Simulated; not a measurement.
MnAu2:

```
Au Mn
1.0
    -1.68150    1.68150    4.29600
     1.68150   -1.68150    4.29600
     1.68150    1.68150   -4.29600
Au Mn
2 1
Direct
  0.65000 0.65000 0.00000
  0.35000 0.35000 0.00000
  0.00000 0.00000 0.00000
```

```yaml
Program: an electronic-structure code
Task: single point
Functional: PBE
Potentials_or_basis: built-in PAW
Cutoff: "420 eV (not typed: the program's choice for these potentials)"
k_mesh: 11 × 11 × 11
Occupations: fermi-dirac, width 0.05 eV
Spin: collinear spin, ferromagnetic start
Starting_moments: "[0.0, 0.0, 4.0] μB"
```

On this cell: pressure 9.1 GPa; largest force 2.111 eV/Å; net moment 4.01 μB per cell; site moments Au +0.08; Mn +3.81 μB; band gap on the k mesh none (metal or under the smearing width).

The same run follows on a disturbed copy (atoms moved at random, drawn with an rms of 0.05 Å):

```xyz
3
Lattice="-1.6815 1.6815 4.2960 1.6815 -1.6815 4.2960 1.6815 1.6815 -4.2960" Properties=species:S:1:pos:R:3 pbc="T T T"
Au    0.0257    0.0013    5.5936
Au   -0.0343    0.0002    3.0079
Mn    0.0335    0.0112   -0.0235
```

Question: What changes?

Answer: The energy (extrapolated to zero smearing) moves by -0.8 meV/atom; pressure 9.1 GPa; largest force 2.111 eV/Å; net moment 4.01 μB per cell; site moments Au +0.08; Mn +3.78 μB; band gap on the k mesh none (metal or under the smearing width).

Forces on the atoms (eV/Å):
```
Au  -0.033  0.035  1.897
Au   0.346  0.048 -2.082
Mn  -0.313 -0.083  0.185
```

Stress tensor (GPa, compression positive):
```
 5.78  0.05  0.06
 0.05  5.92 -0.02
 0.06 -0.02 15.51
```

Caveats: forces of over 1 eV/Å show positions far from the minimum, so gaps and moduli don't describe the material at rest (some runs).

Of two timed runs behind this (PBE single point; inputs of 3 atoms), the shorter took 18 s of wall time and the longer 2.6 min, on 2 threads of Intel Xeon at 2.7 GHz. Launch command: `dft run input.yaml --threads 2 --pin off --max-ram 5120MiB --backend cpu --events-out ev --progress --plain --runs-dir out`. The hosts were shared with other jobs. The program was a development build.
